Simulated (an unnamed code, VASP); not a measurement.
# Al5HO8: VASP beside the unnamed code

```
Al H O
1.0
     5.61533    0.00000    0.00000
    -2.80766    4.86302    0.00000
     0.00000    0.00000    8.82410
Al H O
10 2 16
Direct
  0.33139 0.16570 0.14208
  0.66861 0.83430 0.64208
  0.83430 0.16570 0.14208
  0.16570 0.83430 0.64208
  0.33333 0.66667 0.34776
  0.66667 0.33333 0.84776
  0.66667 0.33333 0.45941
  0.33333 0.66667 0.95941
  0.83430 0.66861 0.14208
  0.16570 0.33139 0.64208
  0.00000 0.00000 0.91316
  0.00000 0.00000 0.41316
  0.16579 0.83421 0.24443
  0.83421 0.16579 0.74443
  0.66842 0.83421 0.24443
  0.33158 0.16579 0.74443
  0.02893 0.51446 0.50659
  0.97107 0.48553 0.00659
  0.48553 0.51446 0.50659
  0.51446 0.48553 0.00659
  0.00000 0.00000 0.52416
  0.00000 0.00000 0.02416
  0.66667 0.33333 0.25229
  0.33333 0.66667 0.75229
  0.16579 0.33158 0.24443
  0.83421 0.66842 0.74443
  0.51446 0.02893 0.00659
  0.48553 0.97107 0.50659
```

The cell comes from a database or a generator and needn't be the stable form of this composition.

Alike in both runs: task electric field gradients; functional PBE; k mesh 4 × 4 × 3; occupations fermi-dirac, width 0.02 eV; no spin polarisation.

|  | VASP | unnamed code |
| --- | --- | --- |
| version | VASP 6.6.1 | unnamed code |
| potentials or method | VASP PAW PBE potentials, release 64 (Al, H, O) | plane-wave PAW, scalar-relativistic |
| plane-wave cutoff (eV) | 520 | 420 |
| valence electrons in the cell | 128 | 128 |

|  | VASP | unnamed code | unnamed code less VASP |
| --- | --- | --- | --- |
| gap on the k mesh at the Fermi level (eV) | 4.87 | 4.88 | +0.008 |
| pressure (GPa) | 2.4 | 2.6 | +0.14 |
| largest component of the traceless stress (GPa) | 0.28 | 0.28 | -0.005 |
| rms of the force components (eV/Å) | 0.090 | 0.079 | -0.0106 |
| Vzz of the field gradient on the site that differs most (V/Å²) | 98.9 | 101.9 | +3.00 |

Atom by atom the forces differ by 0.016 eV/Å (rms over components).

Caveats: an odd mesh through Γ misses points on the zone boundary, where band edges often lie.

Run times:

|  | VASP | unnamed code |
| --- | --- | --- |
| wall time | not given | 29 s |
| run on | 1 core | 1 thread |
| processor | Intel Xeon 6975P-C (Granite Rapids) | Arm Neoverse V1 |
| launch command | `mpirun -np 1 vasp_std > vasp.out` | `dft run input.yaml --threads 1 --pin off --max-ram 2560MiB --backend cpu --events-out ev --progress --plain --runs-dir out` |

Each run was timed once on a shared host, so it is rough. A run may also have computed things that aren't shown. The unnamed code was a development build.
